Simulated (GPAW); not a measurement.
The system is BPO4.

```
P O B
1.0
    -2.16600    2.16600    3.32000
     2.16600   -2.16600    3.32000
     2.16600    2.16600   -3.32000
P O B
1 4 1
Direct
  0.00000 0.00000 0.00000
  0.00700 0.60900 0.87800
  0.87100 0.99300 0.60200
  0.73100 0.12900 0.12200
  0.39100 0.26900 0.39800
  0.75000 0.25000 0.50000
```

Base run:

```yaml
Program: GPAW 26.7.0
Functional: r2SCAN
Potentials_or_basis: GPAW PAW data sets (gpaw-data 1.2.1)
Cutoff: 800 eV
Basis: pw
k_mesh: 6 × 6 × 6
Occupations: fermi-dirac, width 0.05 eV
Spin: no spin polarisation
```

Its results: band gap on the k mesh 8.26 eV, indirect (least direct gap 8.48 eV); pressure 3.7 GPa; largest force 1.320 eV/Å.

Question: After a change of settings the same cell gave: band gap on the k mesh 7.31 eV, indirect (least direct gap 7.53 eV); pressure 1.1 GPa; largest force 1.020 eV/Å. Which change was it?
A. functional from r2SCAN to LDA; potentials or basis from GPAW PAW data sets (gpaw-data 1.2.1) to the program's PAW data sets (release 1.2.1) made for this functional
B. functional from r2SCAN to PBE
C. functional from r2SCAN to PBEsol; potentials or basis from GPAW PAW data sets (gpaw-data 1.2.1) to PAW data sets generated in the run's folder for this functional

Answer: A.

Caveats: the PAW data sets were made with another functional, which shifts forces and pressure a little (some runs); forces of over 1 eV/Å show positions far from the minimum, so gaps and moduli don't describe the material at rest (some runs).

Wall times with 6 atoms in the input: LDA band structure, 2.5 min; PBEsol band structure, 2.6 min; PBE band structure, 2.7 min; r2SCAN band structure, 6.8 min. They ran on one thread of Intel Xeon Platinum 8488C (Sapphire Rapids). This isn't a like-for-like benchmark. The hosts were shared, so the times are rough.
